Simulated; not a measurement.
# La3Al: Mn on an Al site

Computed with a plane-wave PAW code (scalar-relativistic, PAW set soft_2): PBEsol, collinear spin, 420 eV cutoff, k-mesh 3×3×3.

The relaxed host crystal (no gap at this level of theory):

```yaml
crystal:
  lattice:
    - [7.07685, 0.00000, 0.00000]
    - [-3.53843, 6.12874, 0.00000]
    - [0.00000, 0.00000, 5.37288]
  atoms:
    - { symbol: Al, position: [0.66667, 0.33333, 0.75000] }
    - { symbol: Al, position: [0.33333, 0.66667, 0.25000] }
    - { symbol: La, position: [0.18113, 0.36227, 0.75000] }
    - { symbol: La, position: [0.63773, 0.81887, 0.75000] }
    - { symbol: La, position: [0.18113, 0.81887, 0.75000] }
    - { symbol: La, position: [0.81887, 0.63773, 0.25000] }
    - { symbol: La, position: [0.36227, 0.18113, 0.25000] }
    - { symbol: La, position: [0.81887, 0.18113, 0.25000] }
```

Supercell of 24 atoms, rows of the matrix [[1,0,1],[0,1,1],[-1,-1,1]] times the cell vectors; Mn on an Al site at (0.667, 0.333, 0.750) in fractions of the cell above. Atoms are relaxed at the host's cell. The cell loses 1 of its 6 Al, so this is a heavily doped crystal.

Problem. How does the lattice relax around the defect?

Solution. Distances from the Mn atom (Å), by shell of the perfect crystal:

```csv
shell,perfect crystal,"relaxed, charge 0"
6 La,3.27,3.24
6 La,3.54,3.56
```

```
charge  moment of the cell (μB)  moment on Mn (μB)  gap of the cell on the mesh (eV)
     0                     2.99               3.84                              0.00
```

Formation energy of the neutral defect: 2.18 eV, taking atoms from and to the elements' standard states (no corrections for gases), so it belongs to those chemical potentials alone.

Caveats: small supercell, so energies and levels can be off by tenths of an eV; the atoms kept the symmetry of the start, so a distorted state could lie lower.

Wall times, where recorded: PBEsol single point (24 atoms), 11 s; PBEsol cell relaxation (8 atoms), 26 s; PBEsol relaxation (24 atoms), 2.3 min. They ran on 8 threads of Arm Neoverse V1. Launch command: `dft run input.yaml --threads 8 --pin off --max-ram 14336MiB --backend cpu --events-out ev --progress --plain --runs-dir out`. The times give a sense of scale, and aren't a controlled comparison. The machines were shared with other jobs. The program was a development build.
